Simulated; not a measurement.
# AlPt3: the cost of one run

Computed with an electronic-structure code (DFT PBE, scalar-relativistic, plane waves, PAW, unless a step's input says otherwise).

### Step 1. The system as given

Symmetry: Pm-3m, No. 221, cubic system. The conventional cell has a = 3.919 Å, b = 3.919 Å, c = 3.919 Å, α = 90.00°, β = 90.00°, γ = 90.00°. Al (site symmetry m-3m) has 12 Pt at 2.77 Å as nearest neighbours. Around Pt (site symmetry 4/mmm) lie 4 Al at 2.77 Å and 8 Pt at 2.77 Å.

As a file:

```
Al Pt
1.0
     3.91933    0.00000    0.00000
     0.00000    3.91933    0.00000
     0.00000    0.00000    3.91933
Al Pt
1 3
Direct
  0.00000 0.00000 0.00000
  0.00000 0.50000 0.50000
  0.50000 0.50000 0.00000
  0.50000 0.00000 0.50000
```

It goes back to an entry of the Materials Project, which need not be the stable form.

This cell was relaxed beforehand with the same method: volume 15.05 Å³/atom, gap on the mesh none (metal).

### Step 2. Relaxing with PBEsol

Input file input.yaml:

```yaml
crystal:
  lattice:
    - [3.9193309364, 0.0, 0.0]
    - [0.0, 3.9193309364, 0.0]
    - [0.0, 0.0, 3.9193309364]
  atoms:
    - { symbol: Al, position: [0.0, 0.0, 0.0] }
    - { symbol: Pt, position: [0.0, 0.5, 0.5] }
    - { symbol: Pt, position: [0.5, 0.5, 0.0] }
    - { symbol: Pt, position: [0.5, 0.0, 0.5] }
basis:
  ecutwfc: 420
kpoints:
  mp_grid: { grid: [12, 12, 12] }
hamiltonian:
  xc: pbesol
scf:
  occupations: { method: gaussian, width: 0.1 }
output:
  forces: true
  stress: true
  eigenvalues: true
  write_density: true
  write_potential: true
  elf: true
  volumetric_format: npy
relax:
  adjacent_minimum: "off"
  f_tol: 0.005
  max_steps: 50
  cell: { stress_tol: 0.05 }
```

Command:

```bash
$ dft run input.yaml --threads 1 --pin off --max-ram 2560MiB --backend cpu --events-out ev --progress --plain --runs-dir out
```

Q: Estimate wall time and peak memory on 1 thread of AMD EPYC (Zen 3), shared host.

About 2.1 min, with a peak of 0.45 GiB.
